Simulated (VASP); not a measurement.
# CaSe (F-43m) in VASP: further runs

The runs below take CaSe through single point, with PBE.

All numbers are computed with VASP 6.6.1; they aren't measurements. Logs are shortened: lines on timing, memory, paths and dates and some standing lists are left out, and cuts for length are marked.

### Step 1. The crystal as given

The structure is cubic, space group F-43m (No. 216). Conventional cell: a = 6.600 Å, b = 6.600 Å, c = 6.600 Å, α = 90.00°, β = 90.00°, γ = 90.00°. Ca (site symmetry -43m) is surrounded by 4 Se at 2.86 Å. Se (site symmetry -43m) is surrounded by 4 Ca at 2.86 Å.

The cell comes from a database or a generator and needn't be the stable form of this composition.

### Step 2. Single point, PBE

INCAR

```
SYSTEM = CaSe
PREC = Accurate ; ENCUT = 520
EDIFF = 1E-7 ; ISMEAR = 0
SIGMA = 0.1 ; LREAL = .False.
LASPH = .True. ; NELM = 80
ALGO = Fast ; ISIF = 2
LWAVE = .False. ; LCHARG = .True.
GGA = PE ; LELF = .True.
LVHAR = .True. ; NBANDS = 15
```

KPOINTS

```
regular mesh
0
Gamma
  6 6 6
  0 0 0
```

POSCAR

```
CaSe
1.0
    0.0000000000      3.3000000000      3.3000000000
    3.3000000000      0.0000000000      3.3000000000
    3.3000000000      3.3000000000      0.0000000000
Ca Se
1 1
Direct
    0.0000000000      0.0000000000      0.0000000000
    0.7500000000      0.7500000000      0.7500000000
```

Potentials or basis: VASP PAW PBE potentials, release 64 (Ca_sv, Se).

Launch:

```console
cat potpaw_PBE.64/Ca_sv/POTCAR potpaw_PBE.64/Se/POTCAR > POTCAR
mpirun -np 1 vasp_std > vasp.out
```

OUTCAR:

```text
SYSTEM = CaSe
   PREC = Accurate
   ENCUT = 520
   EDIFF = 1E-7
   ISMEAR = 0
   LREAL = .False.
   LASPH = .True.
   NELM = 80
   ISIF = 2
   GGA = PE

 ion  position               nearest neighbor table
   1  0.000  0.000  0.000-   2 2.86   2 2.86   2 2.86   2 2.86
   2  0.750  0.750  0.750-   1 2.86   1 2.86   1 2.86   1 2.86

  LATTYP: Found a face centered cubic cell.
 ALAT       =     6.6000000000

  Lattice vectors:

 A1 = (   0.0000000000,   3.3000000000,   3.3000000000)
 A2 = (   3.3000000000,   0.0000000000,   3.3000000000)
 A3 = (   3.3000000000,   3.3000000000,   0.0000000000)

Analysis of symmetry for initial positions (statically):
=====================================================================
 Subroutine PRICEL returns:
 Original cell was already a primitive cell.

 Routine SETGRP: Setting up the symmetry group for a
 face centered cubic supercell.

 Subroutine GETGRP returns: Found 24 space group operations
 (whereof 24 operations were pure point group operations)
 out of a pool of 48 trial point group operations.

The static configuration has the point symmetry T_d .

Analysis of symmetry for dynamics (positions and initial velocities):
=====================================================================
 Subroutine PRICEL returns:
 Original cell was already a primitive cell.

 Routine SETGRP: Setting up the symmetry group for a
 face centered cubic supercell.

 Subroutine GETGRP returns: Found 24 space group operations
 (whereof 24 operations were pure point group operations)
 out of a pool of 48 trial point group operations.

The dynamic configuration has the point symmetry T_d .

 Subroutine INISYM returns: Found 24 space group operations
 (whereof 24 operations are pure point group operations),
 and found     1 'primitive' translations

----------------------------------------------------------------------------------------

                                     Primitive cell

  volume of cell :      71.8740

  direct lattice vectors                    reciprocal lattice vectors
     0.000000000  3.300000000  3.300000000    -0.151515152  0.151515152  0.151515152
     3.300000000  0.000000000  3.300000000     0.151515152 -0.151515152  0.151515152
     3.300000000  3.300000000  0.000000000     0.151515152  0.151515152 -0.151515152

  length of vectors
     4.666904756  4.666904756  4.666904756     0.262431941  0.262431941  0.262431941

  position of ions in fractional coordinates (direct lattice)
     0.000000000  0.000000000  0.000000000
     0.750000000  0.750000000  0.750000000

  ion indices of the primitive-cell ions
   primitive index   ion index
                 1           1
                 2           2

----------------------------------------------------------------------------------------

 KPOINTS: regular mesh

Automatic generation of k-mesh.
 Grid dimensions read from file:
 generate k-points for:    6    6    6

 Generating k-lattice:

  Cartesian coordinates                     Fractional coordinates (reciprocal lattice)
    -0.025252525  0.025252525  0.025252525     0.166666667  0.000000000  0.000000000
     0.025252525 -0.025252525  0.025252525     0.000000000  0.166666667  0.000000000
     0.025252525  0.025252525 -0.025252525     0.000000000  0.000000000  0.166666667

  Length of vectors
     0.043738657  0.043738657  0.043738657

  Shift w.r.t. Gamma in fractional coordinates (k-lattice)
     0.000000000  0.000000000  0.000000000

 Subroutine IBZKPT returns following result:
 ===========================================

 Found     16 irreducible k-points:

 Following reciprocal coordinates:
            Coordinates               Weight
  0.000000  0.000000  0.000000      1.000000
  0.166667  0.000000  0.000000      8.000000
  0.333333  0.000000  0.000000      8.000000
  0.500000  0.000000  0.000000      4.000000
  0.166667  0.166667  0.000000      6.000000
  0.333333  0.166667  0.000000     24.000000
[... 8 lines left out ...]
 -0.333333  0.333333  0.166667     24.000000
 -0.333333  0.500000  0.166667     12.000000
   k-points           NKPTS =     16   k-points in BZ     NKDIM =     16   number of bands    NBANDS=     15
   number of dos      NEDOS =    301   number of ions     NIONS =      2
   total plane-waves  NPLWV =  46656
   dimension x,y,z NGX =    36 NGY =   36 NGZ =   36
   dimension x,y,z NGXF=    72 NGYF=   72 NGZF=   72
   ions per type =               1   1
   NGX,Y,Z   is equivalent  to a cutoff of  12.82, 12.82, 12.82 a.u.
   NGXF,Y,Z  is equivalent  to a cutoff of  25.65, 25.65, 25.65 a.u.
 SYSTEM =  CaSe
   PREC   = accura    normal or accurate (medium, high low for compatibility)
   ISTART =      0    job   : 0-new  1-cont  2-samecut
   ICHARG =      2    charge: 1-file 2-atom 10-const
   ISPIN  =      1    spin polarized calculation?
   LNONCOLLINEAR =      F non collinear calculations
   LSORBIT =      F    spin-orbit coupling
   LASPH  =      T    aspherical Exc in radial PAW
[... 31 lines left out ...]
   LEPSILON=     F    determine dielectric tensor
   LRPA    =     F    only Hartree local field effects (RPA)
 non-spin polarized calculation
 RMM-DIIS sequential band-by-band and
 Gauss-broadening in eV      SIGMA  =   0.10
  energy-cutoff  :      520.00
  volume of cell :       71.87
 maximum number of plane-waves:      1964
   NGX = 17   NGY = 17   NGZ = 17

 number of electron      16.0000001 magnetization

 Free energy of the ion-electron system (eV)
  ---------------------------------------------------
  ext. energy  EPLUGINS =         0.00000000
  ---------------------------------------------------
  free energy    TOTEN  =        -8.96989699 eV

  energy without entropy =       -8.96989699  energy(sigma->0) =       -8.96989699

 E-fermi :   0.1079     XC(G=0):  -7.5517

 val. band max:       -0.3771852283   @ k =  -0.3333   0.1667   0.0000
 cond. band min:       2.7718465310   @ k =   0.0000   0.0000   0.0000
 fundamental gap:      3.1490317593
 Fermi energy:         0.1078907793

 k-point     1 :       0.0000    0.0000    0.0000
  band No.  band energies     occupation
      1     -39.5123      2.00000
      2     -20.5247      2.00000
      3     -20.5247      2.00000
      4     -20.5247      2.00000
      5     -10.6823      2.00000
      6      -0.4640      2.00000
      7      -0.4640      2.00000
      8      -0.4640      2.00000
      9       2.7718      0.00000
     10       4.9598      0.00000
     11       4.9598      0.00000
     12       6.9221      0.00000
     13       6.9221      0.00000
     14       6.9221      0.00000
     15       8.6204      0.00000

 k-point     2 :       0.1667    0.0000    0.0000
  band No.  band energies     occupation
      1     -39.5119      2.00000
      2     -20.5350      2.00000
      3     -20.5260      2.00000
      4     -20.5260      2.00000
      5     -10.6216      2.00000
      6      -0.8610      2.00000
      7      -0.4419      2.00000
      8      -0.4419      2.00000
      9       3.5265      0.00000
     10       4.8475      0.00000
     11       4.8475      0.00000
     12       6.4616      0.00000
     13       6.8939      0.00000
     14       6.8939      0.00000
     15       7.9535      0.00000

 k-point     3 :       0.3333    0.0000    0.0000
  band No.  band energies     occupation
      1     -39.5111      2.00000
      2     -20.5553      2.00000
      3     -20.5285      2.00000
      4     -20.5285      2.00000
      5     -10.4988      2.00000
      6      -1.3809      2.00000
      7      -0.4044      2.00000
      8      -0.4044      2.00000
      9       4.5664      0.00000
     10       4.8678      0.00000
     11       4.8678      0.00000
     12       5.6525      0.00000
     13       6.3925      0.00000
     14       6.3925      0.00000
     15       7.7077      0.00000
[... 199 lines left out ...]
 k-point    15 :      -0.3333    0.3333    0.1667
  band No.  band energies     occupation
      1     -39.5103      2.00000
      2     -20.5619      2.00000
      3     -20.5412      2.00000
      4     -20.5341      2.00000
      5     -10.3776      2.00000
      6      -1.2267      2.00000
      7      -0.9166      2.00000
      8      -0.4247      2.00000
      9       3.6552      0.00000
     10       4.6284      0.00000
     11       5.2491      0.00000
     12       6.0132      0.00000
     13       6.2727      0.00000
     14       7.2184      0.00000
     15       8.5277      0.00000

 k-point    16 :      -0.3333    0.5000    0.1667
  band No.  band energies     occupation
      1     -39.5102      2.00000
      2     -20.5639      2.00000
      3     -20.5407      2.00000
      4     -20.5368      2.00000
      5     -10.3577      2.00000
      6      -1.3410      2.00000
      7      -0.7609      2.00000
      8      -0.4624      2.00000
      9       3.3333      0.00000
     10       4.5716      0.00000
     11       5.4727      0.00000
     12       5.7498      0.00000
     13       6.2206      0.00000
     14       7.8242      0.00000
     15       8.6418      0.00000

------------------------ aborting loop because EDIFF is reached ----------------------------------------

  FORCE on cell =-STRESS in cart. coord.  units (eV):
  Direction    XX          YY          ZZ          XY          YZ          ZX
  --------------------------------------------------------------------------------------
  -------------------------------------------------------------------------------------
  Total       -0.0296973     -0.0296973     -0.0296973      0.0000000      0.0000000     -0.0000000
  in kB       -0.6619959     -0.6619959     -0.6619959      0.0000000      0.0000000     -0.0000000
  external PRESSURE =      -0.6619959 kB  Pullay stress =       0.0000000 kB

 VOLUME and BASIS-vectors are now :
 -----------------------------------------------------------------------------
  energy-cutoff  :      520.00
  volume of cell :       71.87
      direct lattice vectors                 reciprocal lattice vectors
     0.000000000  3.300000000  3.300000000    -0.151515152  0.151515152  0.151515152
     3.300000000  0.000000000  3.300000000     0.151515152 -0.151515152  0.151515152
     3.300000000  3.300000000  0.000000000     0.151515152  0.151515152 -0.151515152

 POSITION                                       TOTAL-FORCE (eV/Angst)
 -----------------------------------------------------------------------------------
      0.00000      0.00000      0.00000         0.000000      0.000000      0.000000
      4.95000      4.95000      4.95000        -0.000000     -0.000000     -0.000000
 -----------------------------------------------------------------------------------
    total drift:                               -0.000000     -0.000000     -0.000000

  FREE ENERGIE OF THE ION-ELECTRON SYSTEM (eV)
  ---------------------------------------------------
  free  energy   TOTEN  =        -8.9698969869 eV

  energy  without entropy=       -8.9698969869  energy(sigma->0) =       -8.96989699
```

Wall time 19 s (1 thread of Intel Xeon Platinum 8488C (Sapphire Rapids), shared host); peak memory 0.2 GiB.

Results:

```yaml
Free_energy: -8.9699 eV
Pressure: -0.1 GPa
Band_gap_on_the_k_mesh: 3.15 eV, indirect (least direct gap 3.24 eV)
```

### Step 3. Single point, PBE (strained and moved within the space group)

INCAR

```
ALGO     = Normal         # electronic algorithm
EDIFF    = 1E-7           # SCF threshold, eV
ENCUT    = 520            # plane-wave cutoff, eV
GGA      = PE             # functional
ISIF     = 2              # what is computed and relaxed
ISMEAR   = 0              # smearing method
LASPH    = True           # aspherical terms in the spheres
LCHARG   = False          # write CHGCAR
LREAL    = False          # projectors in reciprocal space
LWAVE    = False          # write WAVECAR
NBANDS   = 15             # bands
NELM     = 100            # most SCF steps
PREC     = Accurate       # precision mode
SIGMA    = 0.02           # smearing width, eV
```

KPOINTS

```
k-points
0
Gamma
  6 6 6
```

POSCAR

```
CaSe
1.0
    0.0000000000      3.4088010000      3.4088010000
    3.4088010000      0.0000000000      3.4088010000
    3.4088010000      3.4088010000      0.0000000000
Ca Se
1 1
Direct
    0.0000000000      0.0000000000      0.0000000000
    0.7500000000      0.7500000000      0.7500000000
```

Potentials or basis: VASP PAW PBE potentials, release 64 (Ca_sv, Se).

Launch:

```console
cat potpaw_PBE.64/Ca_sv/POTCAR potpaw_PBE.64/Se/POTCAR > POTCAR
mpirun -np 1 vasp_std > vasp.out
```

Run time: 23 s. Hardware: 1 thread of Intel Xeon Platinum 8559C (Emerald Rapids), shared host; peak memory 0.2 GiB.

The run converged. Its results:

```yaml
Free_energy: -8.9034 eV
Pressure: -2.7 GPa
Band_gap_on_the_k_mesh: 2.86 eV, indirect (least direct gap 2.92 eV)
```

Levels at points of the mesh, in eV from the valence-band top:
```tsv
k point	band 4	band 5	band 6	band 7	band 8	band 9	band 10	band 11	band 12	band 13
(0.00, 0.00, 0.00)	-20.55	-10.21	-0.06	-0.06	-0.06	2.86	5.08	5.08	6.77	6.77
(0.50, 0.00, 0.00)	-20.55	-10.03	-1.09	-0.01	-0.01	4.80	5.18	5.18	5.36	5.92
(0.50, 0.50, 0.00)	-20.56	-9.97	-1.09	-0.06	-0.06	3.51	4.71	5.69	5.69	5.70
```

### Step 4. Single point, PBE (strained and moved within a subgroup)

INCAR

```
PREC     = Accurate       # precision mode
ENCUT    = 520            # plane-wave cutoff, eV
EDIFF    = 1E-6           # SCF threshold, eV
ISMEAR   = 0              # smearing method
SIGMA    = 0.02           # smearing width, eV
LREAL    = F              # projectors in reciprocal space
LASPH    = T              # aspherical terms in the spheres
NELM     = 100            # most SCF steps
ALGO     = Normal         # electronic algorithm
ISIF     = 2              # what is computed and relaxed
LWAVE    = F              # write WAVECAR
LCHARG   = T              # write CHGCAR
GGA      = PE             # functional
LELF     = T              # ELF
LVHAR    = T            
NBANDS   = 15             # bands
```

KPOINTS

```
regular mesh
0
Gamma
  6 6 6
```

POSCAR

```
CaSe
1.0
    0.0000000000      3.3031350000      3.3031350000
    3.3691350000     -0.0660000000      3.3691350000
    3.3031350000      3.3031350000      0.0000000000
Ca Se
1 1
Direct
    0.0052486388     -0.0157459164      0.0052486388
    0.7447513612      0.7657459164      0.7447513612
```

Launch:

```console
cat potpaw_PBE.64/Ca_sv/POTCAR potpaw_PBE.64/Se/POTCAR > POTCAR
mpirun -np 1 vasp_std > vasp.out
```

It took 37 s on 1 thread of Intel Xeon Platinum 8559C (Emerald Rapids), shared host; peak memory 0.21 GiB.

It converged, with:

```
Free energy            : -8.9195 eV
Pressure               : -0.7 GPa
Largest force          : 0.431 eV/Å
Band gap on the k mesh : 3.02 eV, indirect (least direct gap 3.05 eV)
```

Forces in eV/Å, atoms in the order of the input:
```
Ca   0.249 -0.249  0.249
Se  -0.249  0.249 -0.249
```

Stress tensor (GPa, compression positive):
```
-0.70  0.93 -0.93
 0.93 -0.70  0.93
-0.93  0.93 -0.70
```

Levels at points of the mesh, in eV from the valence-band top:
| k point | band 6 | band 7 | band 8 | band 9 | band 10 | band 11 |
| --- | --- | --- | --- | --- | --- | --- |
| (0.00, 0.00, 0.00) | -0.14 | -0.14 | -0.03 | 3.02 | 5.25 | 5.25 |
| (0.50, 0.00, 0.00) | -1.18 | -0.01 | -0.01 | 4.84 | 5.27 | 5.42 |
| (0.00, 0.50, 0.00) | -1.17 | -0.11 | -0.11 | 5.25 | 5.38 | 5.38 |
| (0.50, 0.50, 0.00) | -1.20 | -0.08 | -0.06 | 3.52 | 4.87 | 5.87 |

A k mesh can miss the band edges.

### Step 5. Single point, PBE (all atoms moved at random, cell strained at random)

INCAR

```
SYSTEM = CaSe
PREC = Accurate ; ENCUT = 520
EDIFF = 1E-6 ; ISMEAR = 0
SIGMA = 0.02 ; LREAL = .FALSE.
LASPH = .TRUE. ; NELM = 100
ALGO = Fast ; ISIF = 2
LWAVE = .FALSE. ; LCHARG = .FALSE.
GGA = PE ; NBANDS = 15
```

KPOINTS

```
regular mesh
0
G
  6 6 6
  0 0 0
```

POSCAR

```
CaSe
1.0
    0.0061710000      3.4161930000      3.4725570000
    3.4187340000      0.0173580000      3.4613700000
    3.4671450000      3.4534170000     -0.0310530000
Ca Se
1 1
Direct
    0.0094681818      0.0081318182     -0.0119530303
    0.7405318182      0.7418681818      0.7619530303
```

Launch:

```console
cat potpaw_PBE.64/Ca_sv/POTCAR potpaw_PBE.64/Se/POTCAR > POTCAR
mpirun -np 1 vasp_std > vasp.out
```

It took 1.9 min on 1 thread of Intel Xeon Platinum 8559C (Emerald Rapids), shared host; peak memory 0.31 GiB.

Results (log left out):

| Quantity | Value |
| --- | --- |
| Free energy | -8.8247 eV |
| Pressure | -3.2 GPa |
| Largest force | 0.327 eV/Å |
| Band gap on the k mesh | 2.68 eV, indirect (least direct gap 2.72 eV) |

Forces on the atoms (eV/Å):
```
Ca   0.047  0.038 -0.321
Se  -0.047 -0.038  0.321
```

Stress tensor (GPa, compression positive):
```
-3.09 -0.76  0.19
-0.76 -3.05  0.12
 0.19  0.12 -3.33
```

Levels at points of the mesh, in eV from the valence-band top:
```tsv
k point	band 5	band 6	band 7	band 8	band 9	band 10	band 11	band 12
(0.00, 0.00, 0.00)	-10.25	-0.19	-0.14	-0.04	2.68	4.90	4.94	6.30
(0.50, 0.00, 0.00)	-10.08	-1.15	-0.06	-0.01	4.50	4.92	5.07	5.14
(0.00, 0.50, 0.00)	-10.08	-1.14	-0.07	-0.01	4.51	4.90	5.09	5.14
(0.50, 0.50, 0.00)	-10.04	-1.14	-0.17	-0.07	3.41	4.58	5.44	5.49
(0.00, 0.00, 0.50)	-10.11	-1.10	-0.14	-0.13	4.81	4.97	5.09	5.13
(0.50, 0.00, 0.50)	-10.03	-1.11	-0.16	-0.14	3.44	4.56	5.46	5.49
(0.00, 0.50, 0.50)	-10.03	-1.12	-0.15	-0.13	3.43	4.56	5.45	5.49
(0.50, 0.50, 0.50)	-10.09	-1.11	-0.12	-0.10	4.71	4.95	5.10	5.11
```

A k mesh can miss the band edges.

### Step 6. Single point, PBE (one atom moved)

INCAR

```
SYSTEM = CaSe
PREC = Accurate
ENCUT = 520
EDIFF = 1E-6
ISMEAR = 0
SIGMA = 0.02
LREAL = .FALSE.
LASPH = .TRUE.
NELM = 100
ALGO = Normal
ISIF = 2
LWAVE = .FALSE.
LCHARG = .FALSE.
GGA = PE
NBANDS = 15
```

KPOINTS

```
Automatic mesh
0
G
  6 6 6
  0 0 0
```

POSCAR

```
CaSe
1.0
    0.0000000000      3.3000000000      3.3000000000
    3.3000000000      0.0000000000      3.3000000000
    3.3000000000      3.3000000000      0.0000000000
Ca Se
1 1
Direct
    0.0000000000      0.0000000000      0.0000000000
    0.8068181818      0.6931818182      0.8068181818
```

Potentials or basis: VASP PAW PBE potentials, release 64 (Ca_sv, Se).

Launch:

```console
cat potpaw_PBE.64/Ca_sv/POTCAR potpaw_PBE.64/Se/POTCAR > POTCAR
mpirun -np 1 vasp_std > vasp.out
```

Wall time 51 s (1 thread of Intel Xeon Platinum 8559C (Emerald Rapids), shared host); peak memory 0.23 GiB.

Results (log left out):

- Free energy: -8.7117 eV
- Pressure: 1.4 GPa
- Largest force: 1.343 eV/Å
- Band gap on the k mesh: 2.88 eV, direct

Forces on the atoms (eV/Å):
```
Ca   0.000  1.343  0.000
Se   0.000 -1.343  0.000
```

Stress tensor (GPa, compression positive):
```
 2.20  0.00  4.65
 0.00 -0.12  0.00
 4.65  0.00  2.20
```

Levels at points of the mesh, in eV from the valence-band top:
| k point | band 4 | band 5 | band 6 | band 7 | band 8 | band 9 | band 10 | band 11 | band 12 | band 13 |
| --- | --- | --- | --- | --- | --- | --- | --- | --- | --- | --- |
| (0.00, 0.00, 0.00) | -20.29 | -10.52 | -0.45 | -0.30 | 0.00 | 2.88 | 5.09 | 5.24 | 6.27 | 7.39 |
| (0.50, 0.00, 0.00) | -20.30 | -10.30 | -1.34 | -0.34 | -0.30 | 4.96 | 5.17 | 5.43 | 5.66 | 6.48 |
| (0.00, 0.50, 0.00) | -20.31 | -10.20 | -1.44 | -0.07 | -0.04 | 4.36 | 4.92 | 5.47 | 5.56 | 5.86 |
| (0.50, 0.50, 0.00) | -20.32 | -10.14 | -1.41 | -0.30 | -0.18 | 3.40 | 4.77 | 5.71 | 5.78 | 6.00 |
| (0.50, 0.00, 0.50) | -20.31 | -10.21 | -1.40 | -0.39 | -0.06 | 3.32 | 4.97 | 5.78 | 5.82 | 6.05 |

Caveat: forces of over 1 eV/Å show positions far from the minimum, so gaps and moduli don't describe the material at rest. A k mesh can miss the band edges.

### Step 7. The runs side by side

| cell | smearing | gap on the mesh (eV) | pressure (GPa) | largest force (eV/Å) |
| --- | --- | --- | --- | --- |
| as given | gaussian 0.1 eV | 3.15 | -0.1 | - |
| strained and moved within the space group | gaussian 0.02 eV | 2.86 | -2.7 | - |
| strained and moved within a subgroup | gaussian 0.02 eV | 3.02 | -0.7 | 0.43 |
| all atoms moved at random, cell strained at random | gaussian 0.02 eV | 2.68 | -3.2 | 0.33 |
| one atom moved | gaussian 0.02 eV | 2.88 | 1.4 | 1.34 |

Alike in all rows: task single point; level PBE; potentials or basis VASP PAW PBE potentials, release 64 (Ca_sv, Se); no spin polarisation; k mesh 6 × 6 × 6; cutoff (eV) 520.

Caveats: forces of over 1 eV/Å show positions far from the minimum, so gaps and moduli don't describe the material at rest (some runs).

Absolute energies hang on the potentials; compare differences alone.
